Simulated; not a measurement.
# YbMn2Sb2 (P-3m1): a series of runs

Runs on YbMn2Sb2. Level: PBEsol. Tasks: single point.

Everything below comes from runs of the program. Logs are shortened: lines on timing, memory, paths and dates and some standing lists are left out, and cuts for length are marked.

**1. The crystal as given**

Symmetry: P-3m1, No. 164, trigonal system. Conventional cell: a = 4.522 Å, b = 4.522 Å, c = 7.439 Å, α = 90.00°, β = 90.00°, γ = 120.00°. Around Yb (site symmetry -3m) lie 6 Sb at 3.25 Å. Sb (site symmetry 3m) is surrounded by 4 Mn at 2.68 to 2.76 Å. Around Mn (site symmetry 3m) lie 4 Sb at 2.68 to 2.76 Å.

**2. Single point, PBEsol, collinear spin, ferromagnetic start**

input.yaml

```yaml
crystal:
  lattice:
    - [4.522, 0.0, 0.0]
    - [-2.261, 3.9161668759, 0.0]
    - [0.0, 0.0, 7.439]
  atoms:
    - { symbol: Yb, position: [0.0, 0.0, 0.0], spin: 1.0 }
    - { symbol: Sb, position: [0.6666666667, 0.3333333333, 0.74] }
    - { symbol: Sb, position: [0.3333333333, 0.6666666667, 0.26] }
    - { symbol: Mn, position: [0.6666666667, 0.3333333333, 0.38], spin: 4.0 }
    - { symbol: Mn, position: [0.3333333333, 0.6666666667, 0.62], spin: 4.0 }
hamiltonian:
  xc: pbesol
  pseudopotentials: { kind: paw }
magnetization:
  spin_polarized: true
kpoints:
  mp_grid: { grid: [5, 5, 3] }
scf:
  occupations: { method: fermi_dirac, width: 0.05 }
output:
  forces: true
  stress: true
  eigenvalues: true
```

Potentials or basis: built-in PAW.

Command:

```
$ dft run input.yaml --threads 2 --pin off --max-ram 5632MiB --backend cpu --events-out ev --progress --plain --runs-dir out
```

Standard output:

```text
Warning: where an SCF of this run starts from atoms to list the orders of its open shells, Yb (site 0, from 0) starts with 0.44 μB on its 4f shell and 0.44 μB on its 5d shell, in the place of the 1.00 μB that the deck gives it: its open shells can hold no more by Hund's first rule. To start from spheres of the given moment, type scf.initial_density.shell_occupations: []
Warning: RAYON_NUM_THREADS=2 ignored (pool sized by the plan → 2); use --threads N
Engine: dft, aarch64-unknown-linux-gnu
Pseudopotentials: kind: paw
Pseudopotential: Yb, paw, valence charge 24, recommended cutoff 420 eV (normal), Yb.paw
Pseudopotential: Sb, paw, valence charge 15, recommended cutoff 420 eV (normal), Sb.paw
Pseudopotential: Mn, paw, valence charge 15, recommended cutoff 420 eV (normal), Mn.paw
Functional definition: PBEsol
  exchange = pbesol_x
  correlation = pbesol_c
Crystal: 5 atoms, lattice volume = 131.737 Å³
Basis set: ecut = 420 eV, 2563 PW (Γ), exchange–correlation on 64×64×100 points (8 copies of the dense FFT grid, shifted against one another)
Bands: 56, of which v1, the nominal top of the filled ones, is band 42 counted from 1 (41 counted from 0)
Symmetry: 12 space group operations
Space group: P-3m1 (ITA 164), of the structure as read, at distance tolerance 5.1e-5 Å
Magnetic group: BNS 164.85 (UNI 1315), of the structure as read, at distance tolerance 5.1e-5 Å
k-points: 12 of 75
Non-local potential: Yb, projectors of the file, l = 0: 3, l = 1: 2, l = 2: 2, l = 3: 3
Non-local potential: Sb, projectors of the file, l = 0: 2, l = 1: 2, l = 2: 2, l = 3: 2
Non-local potential: Mn, projectors of the file, l = 0: 3, l = 1: 2, l = 2: 3, l = 3: 1
PAW form: soft (Blöchl's): semilocal exchange-correlation on the pseudo side does not see the compensation charge
PAW frozen core: Yb, regenerated for the run's functional, and the local potential with it (the file was generated under x = pbe(κ = 0.804, μ = 0.2195149727645171), c = pbe(β = 0.06672455060314922))
PAW frozen core: Sb, regenerated for the run's functional, and the local potential with it (the file was generated under x = pbe(κ = 0.804, μ = 0.2195149727645171), c = pbe(β = 0.06672455060314922))
PAW frozen core: Mn, regenerated for the run's functional, and the local potential with it (the file was generated under x = pbe(κ = 0.804, μ = 0.2195149727645171), c = pbe(β = 0.06672455060314922))
[... 31 lines left out ...]
SCF converged after 17 iterations
Magnetization: 8.3411 μB (46.1706 up, 37.8294 down)
Absolute magnetization: 8.6259 μB (∫|ρ↑−ρ↓|, with the PAW one-centre terms)
Spin contamination: 0.3042 ħ² per cell (⟨S²⟩ above its minimum at these occupations)
Per-site moments (μB) at R_I (Å): [(0.0203585073583677, 1.3402796532230294), (-0.028497813142094597, 1.1046915), (-0.028497813142095103, 1.1046915000000002), (3.826216683276886, 1.1046915), (3.826216683276886, 1.1046915000000002)]
Free energy (F): -34230.389865 eV
Harris-Foulkes:  -34230.389865 eV  (|F-HF|=7.33e-9)
Internal energy: -34230.328492 eV  (E = F + TS)
E sigma→0 (E₀):  -34230.359179 eV
Entropy (-TS):   -0.061374 eV (-12.275 meV/atom)
Fermi energy:    10.321305 eV
--- Per-component energies (eV) ---
  E_band       = -941.341428
  E_kinetic    = 1370.662167
  E_local      = -14305.629365  (includes V_loc(G=0)·N_el)
  E_nonlocal   = 1789.119717
  E_hartree    = 6187.552920
  E_xc         = -656.871119
  E_vxc        = -678.523400  (∫ρ·V_xc dr)
  E_paw        = -18791.434583  (= ΣΔE_a)
  E_vpaw       = -1492.066414  (= ΣTr[D̂ρ^β])
  E_aug_tail   = -0.000021  (compensation charges beyond the density's cutoff)
  E_ewald      = -9825.860417
  E_core_change = 2.132209  (= ΣΔE_core)
  E_smearing   = -0.061374  (= −TS)
  E_closure    = -0.000000  (closes the sum)
  Σ components = -34230.389865   (vs F -34230.389865, Δ=0.00e0)
--- Forces (eV/Å), atoms counted from 1 ---
  atom   1  Yb    -0.00000000     0.00000000     0.00000000
  atom   2  Sb    -0.00000000     0.00000000     0.34186999
  atom   3  Sb     0.00000000     0.00000000    -0.34186999
  atom   4  Mn     0.00000000     0.00000000    -0.19645454
  atom   5  Mn     0.00000000    -0.00000000     0.19645454
  max |Σ_I F_I| component: 9.25e-18 eV/Å
--- Stress (GPa, compression-positive) ---
       -5.126057       0.000000       0.000000
        0.000000      -5.126057       0.000000
        0.000000       0.000000      -3.066367
  P = ⅓ Tr σ = -4.4395 GPa (-44.395 kbar)
--- Band table (eV; the first three rows and the last of 24) ---
  k-point 0 ↑: bands = ["-70.7797", "-70.7768", "-41.2789", "-39.6872", "-39.6872", "-39.6748", "-39.6748", "-39.6169", "-39.6057", "-18.1218", "-18.1218", "-18.1211", "-18.1211", "-18.1145", "-18.1138", "-18.0935", "-18.0935", "-18.0924", "-18.0924", "-13.6580", "-13.6285", "-13.6285", "-0.2141", "0.9303", "5.4382", "6.6696", "6.6696", "6.7714", "6.7714", "6.8325", "7.5370", "7.5370", "7.8585", "8.0325", "8.0325", "9.8420", "9.8845", "9.8845", "9.9529", "9.9635", "9.9635", "9.9827", "9.9867", "9.9867", "11.4958", "11.6524", "11.6524", "11.9695", "12.3463", "12.3562", "12.8509", "12.8509", "13.7918", "13.7918", "14.8617", "14.8617"]
  k-point 1 ↑: bands = ["-70.7797", "-70.7768", "-41.2789", "-39.6872", "-39.6872", "-39.6748", "-39.6748", "-39.6169", "-39.6057", "-18.1225", "-18.1225", "-18.1204", "-18.1204", "-18.1147", "-18.1136", "-18.0932", "-18.0932", "-18.0926", "-18.0926", "-13.6581", "-13.6285", "-13.6285", "-0.0085", "0.6074", "5.7666", "6.6131", "6.6131", "6.8129", "6.8129", "6.9489", "7.5780", "7.5780", "7.8452", "8.0125", "8.0125", "9.7423", "9.8508", "9.8508", "9.9475", "9.9614", "9.9614", "9.9827", "10.1289", "10.2451", "10.2451", "11.0733", "11.0733", "12.0551", "12.5809", "12.9558", "12.9558", "13.9704", "14.2958", "14.2958", "15.2021", "15.2021"]
  k-point 2 ↑: bands = ["-70.7795", "-70.7771", "-41.2788", "-39.6877", "-39.6867", "-39.6760", "-39.6744", "-39.6156", "-39.6064", "-18.1224", "-18.1217", "-18.1213", "-18.1202", "-18.1139", "-18.1134", "-18.0937", "-18.0933", "-18.0925", "-18.0919", "-13.6543", "-13.6424", "-13.6315", "0.0644", "1.0280", "5.7629", "6.4137", "6.4956", "6.7262", "6.9205", "6.9586", "7.4759", "7.5283", "7.8021", "7.9680", "7.9783", "8.7856", "9.5088", "9.5876", "9.8775", "9.9012", "9.9558", "9.9624", "9.9648", "10.0184", "10.0624", "10.7862", "10.8262", "12.2538", "12.5879", "13.5815", "13.6505", "13.9177", "14.0769", "14.4062", "15.1636", "16.2064"]
  k-point 11 ↓: bands = ["-66.7102", "-66.7095", "-41.2761", "-35.6822", "-35.6799", "-35.6561", "-35.6461", "-35.6423", "-35.6372", "-18.1289", "-18.1276", "-18.1266", "-18.1260", "-18.1153", "-18.1153", "-18.1013", "-18.1007", "-18.1006", "-18.0997", "-13.6443", "-13.6300", "-13.6269", "1.0637", "1.2271", "6.1355", "6.4272", "7.3353", "7.7311", "8.2494", "8.3627", "9.9005", "9.9170", "9.9212", "9.9306", "9.9390", "9.9461", "9.9694", "10.1842", "10.4053", "10.5845", "10.6524", "11.1955", "11.3764", "11.5309", "11.6970", "11.9284", "12.3265", "13.4021", "13.9117", "14.1153", "14.4508", "14.8785", "15.2839", "15.7051", "16.3119", "16.7326"]
```

Run time: 16 s. Hardware: 2 threads of Arm Neoverse V1, shared host; peak memory 0.55 GiB.

What came out:

* Free energy: -34230.3899 eV
* Pressure: -4.4 GPa
* Largest force: 0.342 eV/Å
* Band gap on the k mesh: none (metal or under the smearing width)
* Net moment: 8.34 μB per cell
* Absolute moment: 8.63 μB per cell
* Site moments: Yb +0.02; Sb -0.03; Mn +3.83 μB

Forces on the atoms (eV/Å):
```
Yb   0.000  0.000  0.000
Sb   0.000  0.000  0.342
Sb   0.000  0.000 -0.342
Mn   0.000  0.000 -0.196
Mn   0.000  0.000  0.196
```

Stress tensor (GPa, compression positive):
```
-5.13  0.00  0.00
 0.00 -5.13  0.00
 0.00  0.00 -3.07
```

Caveat: the magnetic or orbital state may not be the lowest; spin-orbit coupling is left out, which moves the levels of the heavy elements; without U or exact exchange the f levels are misplaced, which can close gaps and shift moments and volumes; only a ferromagnetic start was run, and an antiferromagnetic order may lie lower in energy; the PAW data sets come from PBE, with cores solved anew for the run's functional, which leaves a small shift of forces and pressure. The state reached can hang on the start; a lower one may exist.

**3. Single point, PBEsol, collinear spin, antiferromagnetic start**

Changes to input.yaml since step 2:

```diff
@@ -9,3 +9,3 @@
     - { symbol: Sb, position: [0.3333333333, 0.6666666667, 0.26] }
-    - { symbol: Mn, position: [0.6666666667, 0.3333333333, 0.38], spin: 4.0 }
+    - { symbol: Mn, position: [0.6666666667, 0.3333333333, 0.38], spin: -4.0 }
     - { symbol: Mn, position: [0.3333333333, 0.6666666667, 0.62], spin: 4.0 }
@@ -24 +24,5 @@
   eigenvalues: true
+  write_density: true
+  write_potential: true
+  elf: true
+  volumetric_format: npy
```

Potentials or basis: built-in PAW.

Command:

```
$ dft run input.yaml --threads 2 --pin off --max-ram 5632MiB --backend cpu --events-out ev --progress --plain --runs-dir out
```

Run time: 30 s. Hardware: 2 threads of Arm Neoverse V1, shared host; peak memory 0.53 GiB.

It converged, with:

- Free energy: -34230.9484 eV
- Pressure: -5.1 GPa
- Largest force: 0.096 eV/Å
- Band gap on the k mesh: none (metal or under the smearing width)
- Net moment: 0.00 μB per cell
- Absolute moment: 8.58 μB per cell
- Site moments: Yb +0.00; Sb -0.00, +0.00; Mn -3.82, +3.82 μB

Forces on the atoms (eV/Å):
```
Yb   0.000  0.000  0.000
Sb   0.000  0.000  0.067
Sb   0.000  0.000 -0.067
Mn   0.000  0.000  0.096
Mn   0.000  0.000 -0.096
```

Stress tensor (GPa, compression positive):
```
-4.97  0.00  0.00
 0.00 -4.97  0.00
 0.00  0.00 -5.31
```

Levels at points of the mesh, in eV from the Fermi level:
Spin up:
| k point | band 39 | band 40 | band 41 | band 42 | band 43 | band 44 | band 45 | band 46 |
| --- | --- | --- | --- | --- | --- | --- | --- | --- |
| (0.00, 0.00, 0.00) | -0.28 | -0.23 | 0.13 | 0.13 | 0.69 | 0.69 | 1.52 | 1.80 |
Spin down:
```
           k point  band 39  band 40  band 41  band 42  band 43  band 44  band 45  band 46
(0.00, 0.00, 0.00)    -0.28    -0.23     0.13     0.13     0.69     0.69     1.52     1.80
```

Caveat: spin-orbit coupling is left out, which moves the levels of the heavy elements; without U or exact exchange the f levels are misplaced, which can close gaps and shift moments and volumes; the PAW data sets come from PBE, with cores solved anew for the run's functional, which leaves a small shift of forces and pressure.

**4. Single point, PBEsol, collinear spin, ferrimagnetic start**

Changes to input.yaml since step 3:

```diff
@@ -9,3 +9,3 @@
     - { symbol: Sb, position: [0.3333333333, 0.6666666667, 0.26] }
-    - { symbol: Mn, position: [0.6666666667, 0.3333333333, 0.38], spin: -4.0 }
+    - { symbol: Mn, position: [0.6666666667, 0.3333333333, 0.38], spin: -2.0 }
     - { symbol: Mn, position: [0.3333333333, 0.6666666667, 0.62], spin: 4.0 }
@@ -24,5 +24 @@
   eigenvalues: true
-  write_density: true
-  write_potential: true
-  elf: true
-  volumetric_format: npy
```

Potentials or basis: built-in PAW.

Command:

```
$ dft run input.yaml --threads 2 --pin off --max-ram 5632MiB --backend cpu --events-out ev --progress --plain --runs-dir out
```

Standard output:

```text
[... 100 lines left out ...]
  k-point 2 ↑: bands = ["-70.8489", "-66.7892", "-41.1865", "-39.7800", "-39.7799", "-39.6129", "-35.7381", "-35.7287", "-35.7286", "-18.0659", "-18.0651", "-18.0625", "-18.0616", "-18.0577", "-18.0475", "-18.0361", "-18.0358", "-18.0345", "-18.0338", "-13.5814", "-13.5626", "-13.5517", "0.1768", "1.1184", "5.9564", "6.5771", "6.8916", "7.0570", "7.3718", "7.3916", "8.0122", "8.6042", "9.0779", "9.5573", "9.7952", "10.0721", "10.0958", "10.0959", "10.1179", "10.1280", "10.1795", "10.2008", "10.6158", "11.1676", "11.5971", "12.1148", "12.1578", "12.5968", "12.9373", "13.8523", "14.0547", "14.3126", "14.3238", "14.6210", "15.4821"]
  k-point 11 ↓: bands = ["-70.8489", "-66.7892", "-41.1861", "-39.7801", "-39.7799", "-39.6128", "-35.7381", "-35.7290", "-35.7288", "-18.0663", "-18.0646", "-18.0626", "-18.0615", "-18.0566", "-18.0465", "-18.0361", "-18.0355", "-18.0344", "-18.0335", "-13.5840", "-13.5731", "-13.5663", "1.0426", "1.2228", "5.7996", "6.1337", "6.8012", "7.1018", "7.3211", "7.4976", "7.7485", "7.9361", "8.3015", "8.7051", "8.9941", "10.0721", "10.0835", "10.0906", "10.0956", "10.0988", "10.1176", "10.1252", "10.7781", "10.9524", "11.1656", "11.4023", "11.6941", "13.0485", "13.5805", "13.8151", "14.1564", "14.6702", "15.0394", "15.4535", "16.1940"]
```

Run time: 28 s. Hardware: 2 threads of Arm Neoverse V1, shared host; peak memory 0.51 GiB.

What came out:

* Free energy: -34230.9484 eV
* Pressure: -5.1 GPa
* Largest force: 0.096 eV/Å
* Band gap on the k mesh: none (metal or under the smearing width)
* Net moment: 0.00 μB per cell
* Absolute moment: 8.58 μB per cell
* Site moments: Yb +0.00; Sb -0.00, +0.00; Mn -3.82, +3.82 μB

Forces in eV/Å, atoms in the order of the input:
```
Yb   0.000  0.000  0.000
Sb   0.000  0.000  0.067
Sb   0.000  0.000 -0.067
Mn   0.000  0.000  0.096
Mn   0.000  0.000 -0.096
```

Caveat: spin-orbit coupling is left out, which moves the levels of the heavy elements; without U or exact exchange the f levels are misplaced, which can close gaps and shift moments and volumes; the PAW data sets come from PBE, with cores solved anew for the run's functional, which leaves a small shift of forces and pressure. The state reached can hang on the start; a lower one may exist.

(Part 1 of 2 ends here.)
